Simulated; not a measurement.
**YCrO4: equation of state with PBEsol**

YCrO4:

```
Y Cr O
1.0
    -3.55600    3.55600    3.12550
     3.55600   -3.55600    3.12550
     3.55600    3.55600   -3.12550
Y Cr O
2 2 8
Direct
  0.75000 0.25000 0.50000
  0.00000 0.00000 0.00000
  0.25000 0.75000 0.50000
  0.50000 0.50000 0.00000
  0.66800 0.85000 0.18200
  0.60000 0.91800 0.68200
  0.66800 0.48600 0.81800
  0.23600 0.91800 0.31800
  0.08200 0.76400 0.68200
  0.15000 0.33200 0.81800
  0.08200 0.40000 0.31800
  0.51400 0.33200 0.18200
```

```
Program             : unnamed code
Task                : equation of state
Functional          : PBEsol
Potentials or basis : built-in PAW
Cutoff              : 420 eV
Density cutoff      : 1680 eV
k mesh              : 6 × 6 × 6
Occupations         : fermi-dirac, width 0.05 eV
Spin                : collinear spin, ferromagnetic start
Starting moments    : [0.0, 0.0, 3.0, 3.0, 0.0, 0.0, 0.0, 0.0, 0.0, 0.0, 0.0, 0.0] μB
```

```yaml
Equilibrium_volume: 13.26 Å³/atom
Bulk_modulus_at_fixed_shape_and_positions: 172 GPa
Pressure_derivative_of_the_bulk_modulus: 4.2
```

Energy against volume, from the lowest point:
| volume (Å³/atom) | energy (meV/atom) |
| --- | --- |
| 12.384 | 34.35 |
| 12.647 | 16.00 |
| 12.911 | 4.78 |
| 13.174 | 0.00 |
| 13.438 | 1.01 |
| 13.701 | 7.30 |
| 13.965 | 18.28 |

All runs of the series together: 100 s on 4 threads of Intel(R) Xeon(R) Platinum 8375C CPU @ 2.90GHz (Ice Lake) (shared host).

Caveat: the cell was scaled at fixed shape and fractional positions, which overstates the stiffness of a crystal with free parameters, most of all of layers and chains.
